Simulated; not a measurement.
The system is MnRh.

```xyz
2
Lattice="3.0440 0.0000 0.0000 0.0000 3.0440 0.0000 0.0000 0.0000 3.0440" Properties=species:S:1:pos:R:3 pbc="T T T"
Rh    1.5220    1.5220    1.5220
Mn    0.0000    0.0000    0.0000
```

```yaml
Program: an electronic-structure code
Task: relaxation of cell and atoms
Functional: revPBE
Dispersion: D4
Potentials_or_basis: built-in PAW
Cutoff: "420 eV (not typed: the program's choice for these potentials)"
k_mesh: 9 × 9 × 9
Occupations: fermi-dirac, width 0.05 eV
Spin: collinear spin, ferromagnetic start
Starting_moments: "[0.6, 4.0] μB"
```

At the start: volume 14.10 Å³/atom.

**Question.** How do energy, volume and symmetry change on relaxing?

**Answer.** It ends after 5 steps and the volume is 13.46 Å³/atom (-4.5 %); space group Pm-3m (No. 221, to 0.05 Å); moment 4.06 μB per cell.

The path:
```
step  energy change (eV)  largest force (eV/Å)  volume (Å³)
   1              0.0000                0.0000        28.21
   2             -0.0314                0.0000        26.52
   3             -0.0349                0.0000        26.97
   4             -0.0350                0.0000        26.93
   5             -0.0339                0.0000        26.93
```

Final structure:
```
Rh Mn
1.0
     2.99740    0.00000    0.00000
     0.00000    2.99740    0.00000
     0.00000    0.00000    2.99740
Rh Mn
1 1
Direct
  0.50000 0.50000 0.50000
  0.00000 0.00000 0.00000
```

Caveat: the plane-wave basis is chosen anew once the cell has moved, so the energies of steps on either side of that aren't comparable; pairwise dispersion overbinds metals, which lowers pressure and volume; the PAW data sets come from PBE, with cores solved anew for the run's functional, which leaves a small shift of forces and pressure.

The revPBE+D4 cell relaxation behind this (2 atoms in its input) needed 27 s on 2 threads of Intel Xeon at 2.5 GHz (Skylake/Cascade Lake), with a peak memory of 0.37 GiB. Command: `dft run input.yaml --threads 2 --pin off --max-ram 5632MiB --backend cpu --events-out ev --progress --plain --runs-dir out`. The host was shared, so the time is rough. The program was a development build.
